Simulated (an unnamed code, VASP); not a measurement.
Cr: VASP beside the unnamed code

Contents of INCAR:

```
SYSTEM = Cr
ALGO = Fast
EDIFF = 1E-7
ENCUT = 520
GGA = PE
ISIF = 2
ISMEAR = 0
LASPH = .TRUE.
LCHARG = .FALSE.
LREAL = .FALSE.
LWAVE = .FALSE.
NBANDS = 12
NELM = 100
PREC = Accurate
SIGMA = 0.15
```

Contents of KPOINTS:

```
k-points
0
G
  22 22 22
  0 0 0
```

The input POSCAR:

```
Cr
1.0
    0.0000000000      1.9872000000      1.8400000000
    1.9872000000      0.0000000000      1.8400000000
    1.9872000000      1.9872000000      0.0000000000
Cr
1
Direct
    0.0000000000      0.0000000000      0.0000000000
```

Input for the unnamed code:

```yaml
crystal:
  lattice:
    - [0.0, 1.9872, 1.84]
    - [1.9872, 0.0, 1.84]
    - [1.9872, 1.9872, 0.0]
  atoms:
    - { symbol: Cr, position: [0.0, 0.0, 0.0] }
basis:
  ecutwfc: 420
kpoints:
  mp_grid: { grid: [22, 22, 22] }
hamiltonian:
  xc: pbe
scf:
  occupations: { method: gaussian, width: 0.15 }
output:
  forces: true
  stress: true
  eigenvalues: true
```

Change from the starting cell: strain +0.080 along x and y, +0.000 along z, atoms carried along.

Alike in both runs: task single point; functional PBE; k mesh 22 × 22 × 22; occupations gaussian, width 0.15 eV; no spin polarisation.

|  | VASP | unnamed code |
| --- | --- | --- |
| version | VASP 6.6.1 | unnamed code |
| potentials or method | VASP PAW PBE potentials, release 64 (Cr_pv) | scalar-relativistic, plane waves, PAW |
| plane-wave cutoff (eV) | 520 | 420 |
| valence electrons in the cell | 12 | 14 |

The unnamed code gave:

```
gap on the k mesh at the Fermi level (eV)       : none
pressure (GPa)                                  : -31.7
largest component of the traceless stress (GPa) : 9.37
```

Problem. Which values does VASP return?

Solution. gap on the k mesh at the Fermi level (eV): none; pressure (GPa): -31.8; largest component of the traceless stress (GPa): 9.25.

A gap of «none» marks a metal or a gap that the smearing closes. The two sets of potentials don't hold the same shells in valence.

Caveats: the cell as given lies far from equilibrium; so large a pressure means that the cell lies far from this level's equilibrium, or that cutoff or potentials fall short (VASP); the run has no spin polarisation. Spin polarisation is off, so any magnetic state and its effect on volume and gap are missing.
